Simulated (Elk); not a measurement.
## Bonding profile in LaBi

```yaml
crystal:
  lattice:
    - [0.00000, 3.33160, 3.33160]
    - [3.33160, 0.00000, 3.33160]
    - [3.33160, 3.33160, 0.00000]
  atoms:
    - { symbol: La, position: [0.50000, 0.50000, 0.50000] }
    - { symbol: Bi, position: [0.00000, 0.00000, 0.00000] }
```

Atom numbers follow the list: La1, Bi2.

Conventional cell: a = 6.663 Å, b = 6.663 Å, c = 6.663 Å, α = 90.00°, β = 90.00°, γ = 90.00°. La (atom 1) is surrounded by 6 Bi at 3.33 Å. Bi (atom 2) has 6 La at 3.33 Å as nearest neighbours.

Structure from Materials Project entry mp-22926 (possibly hypothetical), not relaxed further.

No spin–orbit coupling, which matters for the heavy atoms here.

Level of theory: DFT, PBE, all-electron APW+lo, Dirac cores, scalar-relativistic bands (Elk 11.2.3 with local patches).

The runs use a Γ-centred 8×8×8 k mesh, Fermi–Dirac smearing of 0.0544 eV, R·Kmax = 8 on the mean sphere radius, lmax = 10, no spin polarisation; local orbitals for empty d or f shells were added to the species files; no run of a second program bears this one out, and levels, gaps and moments can depend on Elk's basis and start.

The line runs from the nucleus of La1 to its nearest neighbour, Bi2 or a periodic image of it, 3.332 Å away.

Sphere radii: La 2.80, Bi 2.80 bohr.

The ELF can kink where the line crosses a sphere's surface.

Rows next to the minimum are withheld:

```csv
x (Å),density (e/Å³),ELF
0.113,990,0.69
0.282,62.1,0.55
0.452,16.1,0.60
0.621,3.83,0.26
0.791,1.88,0.58
0.960,1.01,0.74
1.129,0.526,0.61
2.146,0.415,0.44
2.315,0.723,0.36
2.485,1.56,0.37
2.654,4.34,0.53
2.823,13.4,0.65
2.993,44.8,0.32
3.162,515,0.62
```

Problem. What are the place and value of the density minimum between the two nuclei?

Solution. 0.18 e/Å³, about 1.64 Å from La1, where the ELF is 0.27.

The Elk run behind this (2 atoms in its input) took 49 s of wall time on one thread of Arm Neoverse N1. Command: `OMP_NUM_THREADS=1 elk`. The host was shared, so the time is rough.
